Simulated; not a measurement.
## LaTiNbO₆: ⁹³Nb nuclear quadrupole resonance

Cell: a Materials Project structure (computed, not necessarily an observed phase), atoms as given.

Space group C2 (No. 5); a = 11.2776, b = 8.9472, c = 5.3219 Å, β = 115.17°.

| site | Wyckoff | site symmetry | x | y | z |
| --- | --- | --- | --- | --- | --- |
| La1 | 2b | 2 | 0.5000 | 0.6891 | 0.5000 |
| La2 | 2a | 2 | 0.5000 | 0.3116 | 0.0000 |
| Ti | 4c | 1 | 0.2662 | 0.9173 | 0.7999 |
| Nb | 4c | 1 | 0.7305 | 0.0810 | 0.6958 |
| O7 | 4c | 1 | 0.1400 | 0.0386 | 0.9010 |
| O9 | 4c | 1 | 0.8601 | 0.9600 | 0.5955 |
| O11 | 4c | 1 | 0.3608 | 0.9169 | 0.2097 |
| O13 | 4c | 1 | 0.6396 | 0.0804 | 0.2825 |
| O15 | 4c | 1 | 0.6441 | 0.7592 | 0.2784 |
| O17 | 4c | 1 | 0.3584 | 0.2463 | 0.2222 |

One atom of each set is listed; the run and its k-mesh use a cell of 18 atoms with edges of 7.20, 7.20, 5.32 Å.

The numbers come from a DFT calculation (PBE, plane waves and PAW, scalar-relativistic, 420 eV cutoff, Γ-centred 4×4×5 k-points, Fermi–Dirac smearing 0.02 eV).

⁹³Nb: I = 9/2, Q = -320.0 mb (year-2017 value). Static lattice, zero field.

(1) Predict the zero-field ⁹³Nb lines of each site.

Results:

(1) For I = 9/2 and η = 0 the lines are |C_Q|/24 times 1, 2, 3 and 4; η shifts the lowest up most. At large η the states mix, and weaker lines appear at sums of the main ones; lines under 5 % of the strongest are left out.

```json
{"site": "Nb", "atoms": "2", "V_zz (10²¹ V/m²)": "4.88", "C_Q (MHz)": "-37.8", "η": "0.84", "line frequencies (MHz)": "3.49, 4.09, 5.08, 5.92, 7.58"}
```

The largest force is 0.6 eV/Å, so the atoms aren't at the calculated equilibrium and relaxing them would move these values. Without spin–orbit coupling (the program notes it for Nb) the gradients can shift by some per cent, and by up to a factor of two, as the program warns.

Hardware: 1 thread of Arm Neoverse V2 (aarch64; 8 cores open to the job, memory cap 2.5 GiB, no GPU), a shared host with a load of 0.7 a core. Wall time 83 s, CPU time 83 s, peak memory 0.79 GiB.
